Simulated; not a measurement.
**Which way does ZnS + GaSe ⇌ ZnSe + GaS run?**

Plane-wave DFT with scalar-relativistic PAW potentials, cutoff 420 eV, Γ-centred meshes chosen by cell and gap, Gaussian smearing with energies taken to zero width. Every cell was relaxed (cell and atoms) in a run of its own, within the symmetry of its start. Functional: PBE.

Total energies hold large constants for each element; a whole number of eV per atom of each element is taken off below, which cancels in a balanced reaction.

| compound | lowest structure computed | structures tried | V (Å³/atom) | gap on mesh (eV) | E (eV per formula unit, common shift removed) |
| --- | --- | --- | --- | --- | --- |
| ZnS | F-43m | 11 | 20.15 | 2.02 | -1.7344 |
| GaSe | R3m | 6 | 28.70 | 1.34 | -1.2886 |
| ZnSe | F-43m | 2 | 23.54 | 1.15 | -1.5364 |
| GaS | P6_3/mmc | 3 | 25.36 | 2.03 | -1.4005 |

Question: Work out the reaction energy at 0 K.

Answer: ΔE = E(ZnSe) + E(GaS) − E(ZnS) − E(GaSe) = 0.086 eV, or 8.3 kJ per mole of reaction (21.6 meV/atom). The left side is lower: Zn takes S and Ga takes Se. All four are computed as solids; where they are solids at ordinary conditions entropy changes little. A lower structure that wasn't tried would shift the value, and mixed crystals may lie lower than either side.

Each cell of GaS, GaSe holds layers, and where no dispersion correction was added their binding is poorly described.

Timing: 4 timed runs behind this (PBE cell relaxation; inputs of 2 to 8 atoms) took 5.9 s to 7 min of wall time each, on 1 to 4 threads of various AMD EPYC and Intel Xeon processors. Launch command of the longest: `dft run input.yaml --threads 1 --pin off --max-ram 2560MiB --backend cpu --events-out ev --progress --plain --runs-dir out`. The hosts were shared, and the program was a development build.
